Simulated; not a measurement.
## Sr: the effect of functional

Sr:

```
CELL_PARAMETERS angstrom
0.00000 3.08239 3.08239
3.08239 0.00000 3.08239
3.08239 3.08239 0.00000
ATOMIC_POSITIONS crystal
Sr 0.00000 0.00000 0.00000
```

The cell isn't the ideal one: volume scaled by 1.04.

Alike in all runs:

```yaml
Program: an electronic-structure code
Task: single point
Potentials_or_basis: all-electron LAPW, scalar-relativistic
Cutoff: 67 eV (chosen from the basis error)
Basis_error_allowed: 0.001 eV/atom
k_mesh: 8 × 8 × 8
Occupations: fermi-dirac, width 0.05 eV
Spin: no spin polarisation
```

| functional | pressure (GPa) |
| --- | --- |
| LDA | -1.9 |
| PBEsol | -1.2 |
| r2SCAN | ? |

Question: What does the run with functional r2SCAN give?

Answer: Pressure -0.4 GPa.

Wall-clock times: LDA single point, 1.3 s; PBEsol single point, 1.3 s; r2SCAN single point, 2.4 s. They ran on one thread of Arm Neoverse V1. This isn't a like-for-like benchmark. The hosts were shared, and the program was a development build.
